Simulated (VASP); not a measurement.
Write an ASE script for VASP 6.6.1 that does the following.

- Task: relaxation of cell and atoms
- Functional: PBEsol
- Dispersion: D3(BJ)
- Potentials or basis: VASP PAW PBE potentials, release 64 (Nb_sv, K_sv, O)
- Cutoff: 600 eV
- k mesh: 5 × 5 × 5
- Occupations: fermi-dirac, width 0.1 eV
- Spin: spin-orbit coupling, no magnetisation
- Hubbard terms: Nb d U = 7 eV, J = 0.5 eV
- LDAUTYPE: 1
- Hund's J: 0.5
- Optimiser: FIRE
- Further INCAR settings: ALGO = Normal; EDIFF = 1.00e-06

Crystal: KNbO3.

```
Nb K O
1.0
     4.02918    0.00000    0.00000
     0.00000    4.02918    0.00000
     0.00000    0.00000    4.02918
Nb K O
1 1 3
Cartesian
  2.0146 2.0146 2.0146
  0.0000 0.0000 0.0000
  2.0146 2.0146 0.0000
  0.0000 2.0146 2.0146
  2.0146 0.0000 2.0146
```

Measurements of this composition are mostly on another form, of space group No. 38.

One way to write it, as run:

run.py

```python
from ase.calculators.vasp import Vasp
from ase.filters import FrechetCellFilter
from ase.optimize import FIRE
from ase.spacegroup import crystal

atoms = crystal(
    ['Nb', 'K', 'O'],
    basis=[[0.5, 0.5, 0.5], [0.0, 0.0, 0.0], [0.5, 0.5, 0.0]],
    spacegroup=221,
    setting=1,
    cellpar=[4.02918278, 4.02918278, 4.02918278, 90.0, 90.0, 90.0],
    primitive_cell=True,
)
calc = Vasp(
    directory='calc',
    xc='pbesol',
    pp='PBE',
    setups='recommended',
    prec='Accurate',
    encut=600,
    ediff=1e-06,
    ismear=-1,
    sigma=0.1,
    lreal=False,
    lasph=True,
    nelm=100,
    algo='Normal',
    isif=2,
    lwave=False,
    lcharg=False,
    lorbit=11,
    lsorbit=True,
    gga_compat=False,
    lmaxmix=4,
    ldautype=1,
    ldauprint=1,
    ivdw=12,
    ldau_luj={'Nb': {'L': 2, 'U': 7, 'J': 0.5}},
    kpts=[5, 5, 5],
    gamma=True,
)
atoms.calc = calc
opt = FIRE(FrechetCellFilter(atoms), trajectory='relax.traj')
converged = opt.run(fmax=0.005, steps=40)
print('converged:', converged)

print('energy (eV):', atoms.get_potential_energy())
print('free energy (eV):', atoms.get_potential_energy(force_consistent=True))
print('forces (eV/A):')
print(atoms.get_forces())
print('stress (eV/A^3, Voigt):', atoms.get_stress())
print('Fermi level (eV):', calc.get_fermi_level())
print('cell (A, degrees):', atoms.cell.cellpar())
print('volume (A^3):', atoms.get_volume())
print('scaled positions:')
print(atoms.get_scaled_positions())
```

Potentials or basis: VASP PAW PBE potentials, release 64 (Nb_sv, K_sv, O).

Launch:

```console
$ python run.py
```

It gave:

```json
{
 "Relaxed volume": "12.77 Å³/atom",
 "Relaxed cell": "a = 3.997 Å, b = 3.997 Å, c = 3.997 Å, α = 90.00°, β = 90.00°, γ = 90.00°",
 "Space group after relaxing (to 0.05 Å)": "Pm-3m (No. 221)",
 "Energy gained by relaxing": "3.6 meV/atom",
 "Ionic steps": "15",
 "Pressure after relaxing": "0.0 GPa",
 "Valence electrons inside the program's atomic spheres": "Nb 9.91; K 7.60; O 5.07",
 "Dispersion energy per atom": "-0.229 eV"
}
```

Caveat: the PAW data sets were made with another functional, which shifts forces and pressure a little.

It took 31 min on 1 thread of AMD EPYC 9R45 (Zen 5) (shared host), peak memory 0.37 GiB.
